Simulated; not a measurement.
# Two states of Na₂Ti₂Sb₂O

```xyz
7
Lattice="-2.0937 2.0937 8.3485 2.0937 -2.0937 8.3485 2.0937 2.0937 -8.3485" Properties=species:S:1:pos:R:3 pbc="T T T"
Sb    0.0000    0.0000    2.0285
Sb    0.0000    0.0000   14.6685
Na    0.0000    0.0000    5.3230
Na    0.0000    0.0000   11.3740
Ti    0.0000    2.0937    0.0000
Ti    2.0937    0.0000    0.0000
O     0.0000    0.0000    8.3485
```

The numbers come from plane-wave PAW DFT: r2SCAN, with U_eff = 6.82 eV on Ti d (all-electron-ortho-atomic projectors), 500 eV, 6×6×6 Γ-centred k points, fermi-dirac occupations (width 0.0434 eV). Nothing was relaxed.

State A: Ti5 up, Ti6 down (collinear spin). State B: Sb1 down, Sb2 down, Ti5 up, Ti6 up (collinear spin).

Task: Which state is lower, and how do they differ?

Result: State B is lower by 7.6 meV an atom at zero smearing; in free energy at this smearing B lies -7.0 meV an atom from A. So small a gap isn't resolved on this mesh where a state is a metal.

```
state  free energy (meV/atom)  largest moment in a small sphere (μB)  net moment (μB/cell)  gap on mesh (eV)  pressure (GPa)  largest force (eV/Å)
    A                     7.0                                   1.32                  1.07             metal             8.6                  1.48
    B                     0.0                                   1.18                  2.02             metal             8.9                  1.17
```

Origin: a database entry at a rescaled volume. Caveats: the k mesh is coarse if the cell is a metal.

Cost: of two timed runs behind this (inputs of 7 atoms), the shorter needed 21 min of wall time and the longer 28 min, on 2 threads (processor not recorded). The program was a development build.
